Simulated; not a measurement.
**CaBr2: ⁷⁹Br NMR of the central transition**

Cell: a computed structure from the Materials Project (it need not be an observed phase), atoms as given.

Space group P4_2/mnm (No. 136); a = 6.8081, c = 4.3799 Å.

| site | Wyckoff | site symmetry | x | y | z |
| --- | --- | --- | --- | --- | --- |
| Ca | 2a | m.mm | 0.0000 | 0.0000 | 0.0000 |
| Br | 4f | m.2m | 0.8023 | 0.1977 | 0.5000 |

One atom of each set is listed.

Method: Kohn–Sham DFT, PBE, plane waves and PAW, scalar-relativistic, 420 eV cutoff, Γ-centred 5×5×8 k-points, Fermi–Dirac smearing 0.01 eV.

⁷⁹Br has I = 3/2 and Q = 308.7 mb (Pyykkö 2018); at 23.5 T its Larmor frequency is ν₀ = 251.5 MHz. Only the quadrupole interaction is simulated: positions count from each site's isotropic chemical shift, and shift anisotropy, dipolar and J coupling are left out.

Q: Give C_Q, η, the quadrupolar product P_Q = |C_Q|(1 + η²/3)^½, the second-order isotropic shift and the breadth of the pattern (static powder) for each Br site.

A: 

```
site          first shell  C_Q (MHz)     η  P_Q (MHz)  δ_QIS (ppm)  breadth (kHz)
  Br  3 Ca at 2.90–2.91 Å      -92.2  0.50       96.0        -3638           6376
```

δ_QIS = −(ν_Q²/30ν₀²)[I(I+1) − 3/4](1 + η²/3) × 10⁶ ppm with ν_Q = 3|C_Q|/[2I(2I−1)]; it falls as 1/B₀² in ppm, and the breadth as 1/B₀ in kHz.

At Br V_zz stands upright on the plane through its three neighbours (within 1°).

With ν_Q/ν₀ up to 0.18, terms beyond second order are no longer negligible.

Timing: the run behind this (6 atoms in its input) needed 30 s of wall time on one thread of Arm Neoverse N1. Launch command: `dft run input.yaml --threads 1 --pin off --max-ram 3072MiB --backend cpu --events-out ev --progress --plain --runs-dir out`. The host was shared, and the program was a development build.
